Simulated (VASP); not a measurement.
The system is TaC.

```
Ta C
1.0
     0.00000    2.22300    2.22300
     2.22300    0.00000    2.22300
     2.22300    2.22300    0.00000
Ta C
1 1
Direct
  0.00000 0.00000 0.00000
  0.50000 0.50000 0.50000
```

| Item | Value |
| --- | --- |
| Program | VASP 6.6.1 |
| Task | single point |
| Functional | PBE |
| Potentials or basis | VASP PAW PBE potentials, release 64 (Ta_pv, C) |
| Cutoff | 520 eV |
| k mesh | 10 × 10 × 10 |
| Occupations | fermi-dirac, width 0.05 eV |
| Spin | no spin polarisation |

On this cell: pressure 7.3 GPa; largest force zero by symmetry; band gap on the k mesh none (metal or under the smearing width).

The same run follows on a disturbed copy (atoms moved at random, drawn with an rms of 0.05 Å):

```
Ta C
1.0
     0.00000    2.22300    2.22300
     2.22300    0.00000    2.22300
     2.22300    2.22300    0.00000
Ta C
1 1
Direct
  0.01038 0.98886 0.98331
  0.49476 0.49546 0.50655
```

Task: What changes?

Result: The energy (extrapolated to zero smearing) moves by +16.9 meV/atom; pressure 8.1 GPa; largest force 0.956 eV/Å; band gap on the k mesh none (metal or under the smearing width).

Forces in eV/Å, atoms in the order of the input:
```
Ta   0.893  0.220 -0.261
C   -0.893 -0.220  0.261
```

Stress tensor (GPa, compression positive):
```
 9.67 -0.01  0.01
-0.01  7.34  0.00
 0.01  0.00  7.41
```

Cost: of two timed runs behind this (PBE single point; inputs of 2 atoms), the shorter needed 7.2 s of wall time and the longer 61 s, on one MPI rank of Intel Xeon Platinum 8488C (Sapphire Rapids). Launch command: `mpirun -np 1 vasp_std > vasp.out`. The hosts were shared with other jobs.
